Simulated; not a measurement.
GaPO₄ (I-4) from a database of computed structures, relaxed with r2SCAN, was run in a plane-wave code under altered settings. All numbers are computed, without spin polarisation but where a row says otherwise.

```
Ga P O
1.0
    -2.45334    2.45334    3.70657
     2.45334   -2.45334    3.70657
     2.45334    2.45334   -3.70657
Ga P O
1 1 4
Direct
  0.00000 0.00000 0.00000
  0.25000 0.75000 0.50000
  0.58630 0.72924 0.58437
  0.14487 0.00193 0.41563
  0.27076 0.85513 0.85706
  0.99807 0.41370 0.14294
```

The base run's other keys:
```yaml
kpoints:
  mp_grid: { grid: [4, 4, 4] }
hamiltonian:
  xc: hse06
scf:
  occupations: { method: fixed }
  n_extra_bands: 5
```

It takes 13 iterations with 1769 plane waves at 420 eV and 14 k points, and leaves a mean stress of -0.02 GPa. The gap over this mesh is 6.817 eV. It ran on 4 threads of Arm Neoverse V1 (shared host).

Outcomes, with energy and stress as changes against the base:
```
                              setting    outcome  ΔF (meV/atom)  Δ mean stress (GPa)  gap on the mesh (eV)  iterations  wall time
PBE hybrid, exx coeff 0.5, unscreened  converged              –                 -4.8                10.301          19       32 s
        scf.occupations: gaussian 0.2  converged            0.0                  0.0                 6.817          13       25 s
```
A dash marks a value that wasn't obtained or can't be compared. Stress is positive in compression. The base took 24 s.

- PBE hybrid, exx coeff 0.5, unscreened. That is 50 % exact exchange, at all ranges, against HSE06's 25 % screened at 0.208 1/Å. The mean stress moves by -4.8 GPa and the gap on the mesh by +3.484 eV (to 10.301). Totals of different functionals aren't comparable.

Within 1 meV an atom, 0.1 GPa and 0.005 eV of the base stay: scf.occupations: gaussian 0.2.

The stress of a hybrid is loosely converged in these runs.

The meshes of the hybrids are coarse, so their gaps aren't converged to the digits shown.
